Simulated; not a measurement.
MnPd: strain and displacement

```
CELL_PARAMETERS angstrom
3.11013 0.00000 0.00000
0.00000 3.11013 0.00000
0.00000 0.00000 3.11013
ATOMIC_POSITIONS crystal
Mn 0.00000 0.00000 0.00000
Pd 0.50000 0.50000 0.50000
```

Atoms are numbered in the order listed.

Conventional cell: a = 3.110 Å, b = 3.110 Å, c = 3.110 Å, α = 90.00°, β = 90.00°, γ = 90.00°. Around Mn (atom 1) lie 8 Pd at 2.69 Å. Around Pd (atom 2) lie 8 Mn at 2.69 Å.

Structure from Materials Project entry mp-1902 (possibly hypothetical), not relaxed further.

The magnetic state is the one reached from the start moments; no search over orders was made, so it needn't be the ground state.

These are results of an electronic-structure code, DFT, r2SCAN, all-electron LAPW, scalar-relativistic, not measurements.

Numerical set-up: a Γ-centred 11×11×11 k mesh, Fermi–Dirac smearing of 0.05 eV, basis error target 0.25 meV/atom, spin-polarised from start moments Mn1 4 μB.

The unchanged cell is at 0.39 GPa, so energy changes include a term −P ΔV where the volume moves.

In a metal, stresses and small energies carry noise from the k mesh.

x, y and z are the Cartesian axes of the cell as listed; fractional coordinates follow a strain, and an engineering shear is twice the off-diagonal strain component.

(1) One change gave: energy change +16 meV/atom; stress change (xx, yy, zz, yz, xz, xy) 0.56, 0.56, 0.56, -2.79, -2.79, -2.79 GPa, compression positive; moment 4.61 → 4.59 μB. Which change was it?
A. xy engineering shear strain of -3 %
B. equal xy, yz and zx engineering shear strains of +4 %
C. atom 1 (Mn) moved by (0.0173, 0.0173, 0.0173) Å

## Answers

(1) B. For xy engineering shear strain of -3 %: energy change +3 meV/atom; stress change (xx, yy, zz, yz, xz, xy) 0.12, 0.12, 0.13, 0.00, 0.00, 2.36 GPa, compression positive; moment 4.61 → 4.61 μB. For atom 1 (Mn) moved by (0.0173, 0.0173, 0.0173) Å: energy change +1 meV/atom; stress change (xx, yy, zz, yz, xz, xy) 0.05, 0.05, 0.05, 0.03, 0.03, 0.03 GPa, compression positive; change of the force on Mn1 (-0.097, -0.097, -0.097) eV/Å; moment 4.61 → 4.61 μB.

Run times: 4 timed runs behind this (inputs of 2 atoms) took 59 s to 4.2 min of wall time each, on one thread (processor not recorded). The program was a development build.
